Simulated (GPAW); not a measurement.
Runs of GPAW 26.7.0 on HgSe. Symmetry: F-43m, No. 216, cubic system. The conventional cell has a = 6.078 Å, b = 6.078 Å, c = 6.078 Å, α = 90.00°, β = 90.00°, γ = 90.00°. Around Hg (site symmetry -43m) lie 4 Se at 2.63 Å. Se (site symmetry -43m) is surrounded by 4 Hg at 2.63 Å. 

| task | level | potentials or basis | cell | k mesh | cutoff (eV) | smearing | maxiter | band path | band points | data set | fermi k mesh | gap on the mesh (eV) | pressure (GPa) | V0 of scaled cells (Å³/atom) | B0 (GPa) |
| --- | --- | --- | --- | --- | --- | --- | --- | --- | --- | --- | --- | --- | --- | --- | --- |
| equation of state | LDA | the program's PAW data sets (release 1.2.1) made for this functional, pw | as given | 6 × 6 × 6 | 600 | fermi-dirac 0.05 eV | 150 | - | - | - | - | - | - | (b) | 57 |
| electron localisation function | PW91 | PAW data sets generated in the run's folder for this functional, pw | as given | 5 × 5 × 5 | 510 | fermi-dirac 0.01 eV | 150 | - | - | - | - | none | 5.0 | - | - |
| band structure | PBE | PAW data sets generated in the run's folder for this functional, pw | as given | 6 × 6 × 6 | 600 | fermi-dirac 0.05 eV | 150 | GXWKGLUWLK,UX | 80 | - | - | - | 5.1 | - | - |
| single point | LDA | the program's PAW data sets (release 1.2.1) made for this functional, pw | as given | 6 × 6 × 6 | 500 | fermi-dirac 0.01 eV | 150 | - | - | - | - | none | -0.1 | - | - |
| single point | LDA | the program's PAW data sets (release 1.2.1) made for this functional, pw | as given | 6 × 6 × 6 | 450 | fermi-dirac 0.05 eV | 80 | - | - | - | - | none | -0.4 | - | - |
| equation of state | AM05 | PAW data sets generated in the run's folder for this functional, pw | as given | 6 × 6 × 6 | 600 | fermi-dirac 0.05 eV | 150 | - | - | - | - | - | - | (a) | 48 |
| single point | PBE | JTH PAW 2.0, PBE, pw | cell strained at random at fixed volume | 6 × 6 × 6 | 500 | fermi-dirac 0.01 eV | 150 | - | - | Hg jth, Se jth | - | 0.07 | 5.4 | - | - |
| Fermi surface | PW91 | PAW data sets generated in the run's folder for this functional, pw | as given | 5 × 5 × 5 | 510 | fermi-dirac 0.01 eV | 150 | - | - | - | 8 × 8 × 8 | none | 5.0 | - | - |

Alike in all rows: no spin polarisation.

Task: Estimate the missing entries.

Result: (a) 29.38; (b) 28.06.

Caveats: the cutoff is short for stress and forces, so pressures can be off by a GPa or more (some runs); spin-orbit coupling is left out, which moves the levels of the heavy elements (some runs); the program truncates these outside data sets (some runs).

A k mesh can miss the band edges, and the runs leave out spin-orbit coupling on Hg, Se.

A gap of «none» marks a metal or a gap under the smearing width.

The runs don't all hold the same shells in valence.

Run times: 8 timed runs behind this needed 7.6 to 98 s of wall time each (median 31 s), on one thread of various AMD EPYC, Arm Neoverse and Intel Xeon processors. Of these: LDA single point (2 runs), 7.6 to 13 s each; PBE band structure, 38 s; PBE single point, 60 s; LDA equation of state, 70 s; AM05 equation of state, 98 s. The times give a sense of scale, and aren't a controlled comparison. The hosts were shared with other jobs, which can slow a run.
